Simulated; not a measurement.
# NbN: the cost of one run

Computed with an electronic-structure code (DFT PBE, scalar-relativistic, plane waves, PAW, unless a step's input says otherwise).

16 further runs of the same task are left out: 16 set aside as unsound or not needed.

### Step 1. The system as given

It takes space group P6_3/mmc (No. 194, hexagonal). The conventional cell has a = 2.983 Å, b = 2.983 Å, c = 5.569 Å, α = 90.00°, β = 90.00°, γ = 120.00°. Nb (site symmetry -6m2) is surrounded by 6 N at 2.21 Å. N (site symmetry -3m) is surrounded by 6 Nb at 2.21 Å.

Coordinates:

```xyz
4
Lattice="2.9833 0.0000 0.0000 -1.4917 2.5836 0.0000 0.0000 0.0000 5.5685" Properties=species:S:1:pos:R:3 pbc="T T T"
Nb    0.0000    1.7224    1.3921
Nb    1.4917    0.8612    4.1764
N     0.0000    0.0000    0.0000
N     0.0000    0.0000    2.7843
```

It is the result of an earlier relaxation at this level (volume 10.73 Å³/atom; gap on the mesh: none (metal)).

### Step 2. The scan

The energy is mapped over the lattice constants a and c of the conventional cell.

- lattice constant a (and b): 7 values from 2.775 to 3.192 Å
- lattice constant c: 7 values from 5.290 to 5.847 Å

Nothing else is relaxed (symmetry fixes all fractional coordinates). Energies count from the relaxed crystal. Points are written as (first, second).

### Step 3. Grid point (2.775 Å, 5.290 Å)

input.yaml reads:

```yaml
crystal:
  lattice:
    - [2.7745, 0.0, 0.0]
    - [-1.38725, 2.4027874828, 0.0]
    - [0.0, 0.0, 5.2901]
  atoms:
    - { symbol: Nb, position: [0.3333333333, 0.6666666667, 0.25] }
    - { symbol: Nb, position: [0.6666666667, 0.3333333333, 0.75] }
    - { symbol: "N", position: [0.0, 0.0, 0.0] }
    - { symbol: "N", position: [0.0, 0.0, 0.5] }
basis:
  ecutwfc: 520.0
kpoints:
  mp_grid: { grid: [15, 15, 8] }
hamiltonian:
  xc: pbe
  pseudopotentials: { kind: paw, paw: { folder: soft_1 } }
scf:
  occupations: { method: gaussian, width: 0.15 }
output:
  forces: true
  stress: true
  eigenvalues: true
```

Launch:

```sh
> dft run input.yaml --threads 2 --pin off --max-ram 4096MiB --backend cpu --events-out ev --progress --plain --runs-dir out
```

Q: Estimate wall time and peak memory on 2 threads of Arm Neoverse N1, shared host.

About 6.9 s, with a peak of 0.39 GiB.
